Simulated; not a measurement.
This script makes an equation of state with a fit of HfBe2, space group P6/mmm with the program's Python interface.

`eos.py`
```python
"""Bulk modulus of HfBe2 from an E(V) curve."""

import dft as az
import numpy as np
from pymatgen.analysis.eos import EOS

CUTOFF = 650
OCCUPATIONS = "fermi_dirac"
FUNCTIONAL = "r2scan"
KMESH = (9, 9, 9)

VECTORS = np.array([
    [3.779501, 0.0, 0.0],
    [-1.889751, 3.273144, 0.0],
    [0.0, 0.0, 3.169958],
])
SITES = [
    ("Hf", [0.0, 0.0, 0.0]),
    ("Be", [1 / 3, 2 / 3, 0.5]),
    ("Be", [2 / 3, 1 / 3, 0.5]),
]


def build(cell):
    crystal = az.Crystal(lattice=az.Lattice.of(cell))
    for symbol, position in SITES:
        crystal = crystal.atom(symbol, position)
    return crystal


def main() -> None:
    # uniform scaling of the cell
    volumes, energies = [], []
    for scale in np.linspace(0.94, 1.06, 7):
        cell = VECTORS * scale ** (1 / 3)
        job = (
            build(cell).calculation()
            .basis(CUTOFF)
            .occupations(OCCUPATIONS, width=150 * az.meV)
            .functional(FUNCTIONAL)
            .kpoints(*KMESH)
        )
        rep = job.run(threads=1, backend="cpu").report
        volumes.append(abs(np.linalg.det(cell)) / len(SITES))
        energies.append(rep["free_energy_ev"] / len(SITES))
        print(f"V = {volumes[-1]:8.4f} A^3/atom  F = {energies[-1]:.5f} eV/atom")

    for form in ["murnaghan", "vinet"]:
        fit = EOS(eos_name=form).fit(volumes, energies)
        print(f"{form:18s} V0 {fit.v0:8.4f} A^3/atom  B0 {fit.b0_GPa:7.1f} GPa  B1 {fit.b1:5.2f}")


if __name__ == "__main__":
    main()
```

From its runs, with one value withheld:

| V (Å³/atom) | F less the lowest row shown (meV/atom) |
| --- | --- |
| 12.287 | ? |
| 12.549 | 8.94 |
| 12.810 | 2.14 |
| 13.072 | 0.00 |
| 13.333 | 2.12 |
| 13.595 | 8.12 |
| 13.856 | 17.66 |

What is the missing energy at 12.287 Å³ an atom?

A third-order Birch-Murnaghan fit, E = E0 + (9 V0 B0 / 16) [(t - 1)³ B' + (t - 1)² (6 - 4t)] with t = (V0/V)^(2/3), through the 6 rows shown gives V0 = 13.068 Å³, B0 = 130.5 GPa, B' = 3.66 and E0 = 0.00 meV. At V = 12.287 Å³, t = 1.04192, and the fit extrapolates to 20.89 meV. The run gave 20.88 meV, a miss of 0.00 meV.

Spin is left out of this run. Shape and fractional positions are held along the curve, so the bulk modulus is an upper value where they are free to relax. For a metal this k-point mesh is coarse: on a finer one energies can move by several to tens of meV an atom and pressures by half a GPa or more, differences at one mesh by less. Spin-orbit coupling, which matters for elements this heavy, is left out. The structure comes from a database of computed cells and needn't be a stable or known phase. Timing: 56 s on 1 thread of Arm Neoverse V1, on a shared host, peak memory 0.63 GiB.
